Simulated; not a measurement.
**La-139 NMR of the central transition in LaPO₄**

Cell: a Materials Project structure (computed, not necessarily an observed phase), atoms as given.

```cif
data_LaPO4
_symmetry_space_group_name_H-M 'P6_222'
_symmetry_Int_Tables_number 180
_cell_length_a 7.2181
_cell_length_b 7.2181
_cell_length_c 6.4553
_cell_angle_alpha 90.000
_cell_angle_beta 90.000
_cell_angle_gamma 120.000
loop_
_atom_site_label
_atom_site_type_symbol
_atom_site_symmetry_multiplicity
_atom_site_Wyckoff_symbol
_atom_site_fract_x
_atom_site_fract_y
_atom_site_fract_z
La La 3 c 0.0000 0.5000 0.6667
P P 3 d 0.0000 0.5000 0.1667
O O 12 k 0.4475 0.3115 0.9787
```

One atom of each set is listed.

The numbers come from a DFT calculation (r2SCAN, plane waves and PAW, scalar-relativistic, 500 eV cutoff, Γ-centred 4×4×4 k-points, Fermi–Dirac smearing 0.02 eV).

La-139 has I = 7/2 and Q = 206.0 mb (Pyykkö 2018); at 35.2 T its Larmor frequency is ν₀ = 213.4 MHz (from the bare nuclear moment; shielding lowers the observed one by a per cent or two). Only the quadrupole interaction is simulated: positions count from each site's isotropic chemical shift, and shift anisotropy, dipolar and J coupling are left out.

(1) Simulate the second-order pattern (static powder, Gaussian broadening 10 kHz) of site La (8 O at 2.46–2.59 Å).

Answers

(1) The calculation gives C_Q = -73.4 MHz and η = 0.47, so ν_Q = 5.25 MHz and the centre of gravity lies at -325 ppm (-69.2 kHz).

(offset (kHz), height): (-345.5, 0), (-328.2, 1), (-310.9, 31), (-293.6, 42), (-276.3, 44), (-258.9, 46), (-241.6, 48), (-224.3, 50), (-207.0, 53), (-189.7, 57), (-172.4, 61), (-155.0, 67), (-137.7, 76), (-120.4, 100), (-103.1, 93), (-85.8, 77), (-68.4, 71), (-51.1, 68), (-33.8, 67), (-16.5, 66), (0.8, 67), (18.1, 56), (35.5, 58), (52.8, 67), (70.1, 90), (87.4, 100), (104.7, 52), (122.0, 45), (139.4, 40), (156.7, 29), (174.0, 1), (191.3, 0)

Without spin–orbit coupling (the program notes it for La) the gradients can shift by some per cent, and by up to a factor of two, as the program warns.

The run behind this (18 atoms in its input) needed 36 s on one thread of Intel Xeon 6975P-C (Granite Rapids). Command: `dft run input.yaml --threads 1 --pin off --max-ram 2560MiB --backend cpu --events-out ev --progress --plain --runs-dir out`. The host was shared, so the time is rough. The program was a development build.
